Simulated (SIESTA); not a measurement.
Input of a SIESTA 5.4.2 run:

File CrB2.fdf:

```
SystemName                      CrB2
SystemLabel                     CrB2
NumberOfSpecies                 2
NumberOfAtoms                   3
%block ChemicalSpeciesLabel
  1  24 Cr
  2   5 B
%endblock ChemicalSpeciesLabel

LatticeConstant                 1.0 Ang
%block LatticeVectors
     2.9700000000     0.0000000000     0.0000000000
    -1.4850000000     2.5720954492     0.0000000000
     0.0000000000     0.0000000000     3.0700000000
%endblock LatticeVectors
AtomicCoordinatesFormat         Fractional
%block AtomicCoordinatesAndAtomicSpecies
     0.0000000000     0.0000000000     0.0000000000  1  Cr
     0.6666666667     0.3333333333     0.5000000000  2  B
     0.3333333333     0.6666666667     0.5000000000  2  B
%endblock AtomicCoordinatesAndAtomicSpecies

%block kgrid.MonkhorstPack
    7   0   0  0.0
    0   7   0  0.0
    0   0   6  0.0
%endblock kgrid.MonkhorstPack
XC.Functional                   GGA
XC.Authors                      PBEsol
PAO.BasisSize                   DZP
PAO.EnergyShift                 0.003 Ry
Mesh.Cutoff                     800 Ry
Spin                            polarized
%block DM.InitSpin
    1   3.000
    2   0.000
    3   0.000
%endblock DM.InitSpin
OccupationFunction              FD
ElectronicTemperature           0.05 eV
MaxSCFIterations                200
SCF.MustConverge                false
SCF.Mixer.Method                Pulay
SCF.Mixer.Weight                0.1
SCF.Mixer.History               10
SCF.DM.Tolerance                5.0e-05
SCF.H.Tolerance                 1.0e-03 eV
WriteForces                     true
Charge.Mulliken                 end
%block PAO.Basis
  Cr 5
  n=3 0 2
    2.890 0.000
  n=4 0 2
    8.651 0.000
  n=3 1 2
    3.273 0.000
  n=4 1 1
    8.651
  n=3 2 2
    6.355 0.000
%endblock PAO.Basis
```

Potentials or basis: PseudoDojo 0.4 standard (PBEsol files), DZP (energy shift 0.003 Ry; two zetas on semicore shells).

Launch:

```console
$ siesta CrB2.fdf > CrB2.out 2>&1
```

**Question.** What does it give for the net moment?

**Answer.** 1.28 μB per cell.

**Question.** Predict the band gap on the k mesh.

**Answer.** None (metal or under the smearing width).

**Question.** Estimate the site moments.

**Answer.** Cr +1.41; B -0.07 μB.

**Question.** What does it give for the pressure?

**Answer.** -7.9 GPa.

Stress tensor (GPa, compression positive):
```
 -4.12   0.00   0.00
  0.00  -4.12   0.00
  0.00   0.00 -15.50
```

Caveat: the basis of atomic orbitals isn't converged, which shifts pressures, moduli and gaps; a cell with one magnetic atom can't hold antiferromagnetic order, which such compounds often take.

Cost: the PBEsol single point behind this (3 atoms in its input) took 7.1 min of wall time on one thread of Intel Xeon 6975P-C (Granite Rapids). The host was shared with other jobs.
